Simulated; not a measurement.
# Structure relaxation of ZrRu₂

Level of theory: DFT PBE, scalar-relativistic, plane waves, PAW.

The start is a database structure of ZrRu₂, space group P6_3/mmc (No. 194).

The final relaxation ran on this input, with the default PAW datasets:

```yaml
crystal:
  lattice:
    - [5.1456016511, 0.0, 0.0]
    - [-2.5728008255, 4.4562217476, 0.0]
    - [0.0, 0.0, 8.57672559]
  atoms:
    - { symbol: Zr, position: [0.66666667, 0.33333333, 0.93237223] }
    - { symbol: Zr, position: [0.33333333, 0.66666667, 0.06762777] }
    - { symbol: Zr, position: [0.33333333, 0.66666667, 0.43237223] }
    - { symbol: Zr, position: [0.66666667, 0.33333333, 0.56762777] }
    - { symbol: Ru, position: [0.17187379, 0.34374758, 0.75] }
    - { symbol: Ru, position: [0.17187379, 0.82812621, 0.75] }
    - { symbol: Ru, position: [0.34374758, 0.17187379, 0.25] }
    - { symbol: Ru, position: [0.82812621, 0.65625242, 0.25] }
    - { symbol: Ru, position: [0.0, 0.0, 0.0] }
    - { symbol: Ru, position: [0.65625242, 0.82812621, 0.75] }
    - { symbol: Ru, position: [0.82812621, 0.17187379, 0.25] }
    - { symbol: Ru, position: [0.0, 0.0, 0.5] }
basis:
  ecutwfc: 420
kpoints:
  mp_grid: { grid: [12, 12, 6] }
hamiltonian:
  xc: pbe
scf:
  occupations: { method: gaussian, width: 0.1 }
output:
  forces: true
  stress: true
  eigenvalues: true
relax:
  adjacent_minimum: "off"
  f_tol: 0.01
  max_steps: 80
  cell: { stress_tol: 0.05 }
```

Launched as:

```bash
dft run input.yaml --threads 1 --pin off --max-ram 2560MiB --backend cpu --events-out ev --progress --plain --runs-dir out
```

It took 10 min on 1 thread of Arm Neoverse V2, on a shared host, peak memory 1.2 GiB.

End of the output:

```
SCF converged after 8 iterations
Free energy (F): -63769.365517 eV
Harris-Foulkes:  -63769.365517 eV  (|F-HF|=0.00e0)
Internal energy: -63769.299519 eV  (E = F + TS)
E sigma→0 (E₀):  -63769.332518 eV
Entropy (-TS):   -0.065997 eV (-5.500 meV/atom)
Fermi energy:    19.301535 eV
--- Per-component energies (eV) ---
  E_band       = -1067.604884
  E_kinetic    = 5445.786080
  E_local      = -14852.541466  (includes V_loc(G=0)·N_el)
  E_nonlocal   = 3061.718806
  E_hartree    = 5026.307383
  E_xc         = -2172.769804
  E_vxc        = -2679.566038  (∫ρ·V_xc dr)
  E_paw        = -39501.677176  (= ΣΔE_a)
  E_vpaw       = -2095.615691  (= ΣTr[D̂ρ^β])
  E_aug_tail   = -0.001343  (compensation charges beyond the density's cutoff)
  E_ewald      = -20776.122000
  E_smearing   = -0.065997  (= −TS)
  E_closure    = 0.000000  (closes the sum)
  Σ components = -63769.365517   (vs F -63769.365517, Δ=0.00e0)
--- Forces (eV/Å), atoms counted from 1 ---
  atom   1  Zr     0.00000000     0.00000000    -0.00076915
  atom   2  Zr     0.00000000     0.00000000     0.00076915
  atom   3  Zr     0.00000000     0.00000000    -0.00076915
  atom   4  Zr     0.00000000     0.00000000     0.00076915
  atom   5  Ru     0.00000000    -0.00211557     0.00000000
  atom   6  Ru    -0.00183214     0.00105779     0.00000000
  atom   7  Ru    -0.00183214    -0.00105779     0.00000000
  atom   8  Ru     0.00000000     0.00211557     0.00000000
  atom   9  Ru     0.00000000     0.00000000     0.00000000
  atom  10  Ru     0.00183214     0.00105779     0.00000000
  atom  11  Ru     0.00183214    -0.00105779     0.00000000
  atom  12  Ru     0.00000000     0.00000000     0.00000000
  max |Σ_I F_I| component: 8.89e-18 eV/Å
--- Stress (GPa, compression-positive) ---
       -0.004632       0.000000       0.000000
        0.000000      -0.004632       0.000000
        0.000000       0.000000      -0.004529
  P = ⅓ Tr σ = -0.0046 GPa (-0.046 kbar)
--- Relaxed structure (5 steps of the walk, 4 accepted, 1 SCFs on fresh bases) ---
  F+E_penalty+E_count = -63769.36551669 eV   max|allowed force component| = 2.116e-3 eV/Å   (the final SCF, on the basis selected at the relaxed cell)
  cell:  # Å, volume = 198.9210 Å³
    - [5.172054, 0.000000, 0.000000]
    - [-2.586027, 4.479130, 0.000000]
    - [0.000000, 0.000000, 8.586653]
  atoms:
    - { symbol: Zr, position: [0.666667, 0.333333, 0.932966] }
    - { symbol: Zr, position: [0.333333, 0.666667, 0.067034] }
    - { symbol: Zr, position: [0.333333, 0.666667, 0.432966] }
    - { symbol: Zr, position: [0.666667, 0.333333, 0.567034] }
    - { symbol: Ru, position: [0.171562, 0.343124, 0.750000] }
    - { symbol: Ru, position: [0.171562, 0.828438, 0.750000] }
    - { symbol: Ru, position: [0.343124, 0.171562, 0.250000] }
    - { symbol: Ru, position: [0.828438, 0.656876, 0.250000] }
    - { symbol: Ru, position: [0.000000, 0.000000, 0.000000] }
    - { symbol: Ru, position: [0.656876, 0.828438, 0.750000] }
    - { symbol: Ru, position: [0.828438, 0.171562, 0.250000] }
    - { symbol: Ru, position: [0.000000, 0.000000, 0.500000] }
```

Absolute energies hang on the potentials; compare differences alone.

The result has space group P6_3/mmc (No. 194). Zr is coordinated by 12 Ru at 3.03–3.08 Å and 4 Zr at 3.14–3.20 Å; Ru on Wyckoff site h (6 atoms of the primitive cell) is coordinated by 6 Ru at 2.51–2.66 Å and 6 Zr at 3.03–3.08 Å; Ru on Wyckoff site a (2 atoms of the primitive cell) has 6 Ru at 2.64 Å and 6 Zr at 3.04 Å.

Against the elements it lies at -0.37 eV/atom. Formation energies are uncorrected and refer to the elements' standard structures at the same level.

The k mesh leaves about 4 meV/atom of noise in metals.

A structure relaxed within its symmetry needn't be a true minimum.